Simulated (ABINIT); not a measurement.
Here is an ABINIT 10.8.3 (patched build) calculation.

File run.abi:

```
# Pseudopotentials
pp_dirpath "./"
pseudos "Pr.GGA_PBE-JTH.xml, In.GGA_PBE-JTH.xml"

# Structure
structure "poscar:POSCAR"
natom 2

# Plane-wave basis
ecut 22.0
pawecutdg 44.0

# k points
kptopt 1
ngkpt 7 7 7
nshiftk 1
shiftk 0.0 0.0 0.0

# Exchange and correlation
ixc 11

# Bands and occupations
nband 21
occopt 3
tsmear 0.00183747

# Spin
nsppol 2
spinat
     0.0000000000     0.0000000000     2.0000000000
     0.0000000000     0.0000000000     0.0000000000

# SCF cycle
nstep 100
tolvrs 1.0e-9

# Output
iomode 3
prtwf 0
prtden 0
prteig 0
prtebands 0
```

POSCAR

```
PrIn
1.0
    3.8987302700      0.0000000000      0.0000000000
    0.0000000000      3.8987302700      0.0000000000
    0.0000000000      0.0000000000      3.8987302700
Pr In
1 1
Direct
    0.5000000000      0.5000000000      0.5000000000  Pr
    0.0000000000      0.0000000000      0.0000000000  In
```

Potentials or basis: JTH PAW PBE v2.0.

Launch:

```console
$ abinit run.abi > log 2>&1
```

Question: Estimate the band gap on the k mesh.

Answer: None (metal or under the smearing width).

Question: Predict the pressure.

Answer: -0.2 GPa.

Question: Predict the site moments.

Answer: Pr +2.27; In +0.02 μB.

Caveat: the magnetic or orbital state may not be the lowest; spin-orbit coupling is left out, which moves the levels of the heavy elements; without U or exact exchange the f levels are misplaced, which can close gaps and shift moments and volumes. The state reached can hang on the start; a lower one may exist.

Run time: the PBE single point behind this (2 atoms in its input) took 88 s (wall time) on one thread of Intel Xeon 6975P-C (Granite Rapids). The host was shared, so the time is rough.
